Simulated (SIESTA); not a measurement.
**TiRh under changes of volume**

One of the cells (14.955 Å³/atom); the others are scaled copies at fixed shape and fractional positions:

```xyz
2
Lattice="2.9880 0.0000 0.0000 0.0000 2.9880 0.0000 0.0000 0.0000 3.3500" Properties=species:S:1:pos:R:3 pbc="T T T"
Rh    0.0000    0.0000    0.0000
Ti    1.4940    1.4940    1.6750
```

- Program: SIESTA 5.4.2
- Functional: PBEsol
- Potentials or basis: PseudoDojo 0.4 standard (PBEsol files)
- Basis: DZP (energy shift 0.003 Ry; two zetas on semicore shells)
- Grid cutoff: 800 Ry
- Energy shift: 0.003 Ry
- k mesh: 9 × 9 × 8
- Occupations: fermi-dirac, width 0.05 eV
- Spin: no spin polarisation

| volume (Å³/atom) | energy over the lowest point (meV/atom) | pressure (GPa) |
| --- | --- | --- |
| 14.057 | 9.33 | 7.5 |
| 14.356 | ? | ? |
| 14.656 | 0.00 | -2.0 |
| 14.955 | 7.39 | -5.8 |
| 15.254 | 21.80 | -9.4 |
| 15.553 | 42.42 | -12.5 |
| 15.852 | 68.48 | -15.3 |

What does the run at 14.356 Å³/atom give?

Energy over the lowest point 0.30 meV/atom; pressure 2.5 GPa.

Worked out: A Birch-Murnaghan fit of order 3 (a polynomial in V^(-2/3)) to the other rows has its minimum at 14.52 Å³/atom with B0 = V·E''(V) = 213 GPa and B' = 4.5 at fixed shape and positions, which overstates the stiffness. It gives 0.30 meV/atom at 14.356 Å³/atom, against the run's 0.30, and -dE/dV = 2.4 GPa, against 2.5.

Energies are extrapolated to zero smearing.

Caveats: the basis of atomic orbitals isn't converged, which shifts pressures, moduli and gaps.

Time and hardware: 7 timed runs behind this (PBEsol single point; inputs of 2 atoms) took 83 to 98 s of wall time each (median 92 s), on one thread of Arm Neoverse V1. Launch command of the longest: `siesta TiRh.fdf > TiRh.out 2>&1`. The hosts were shared with other jobs, which can slow a run.
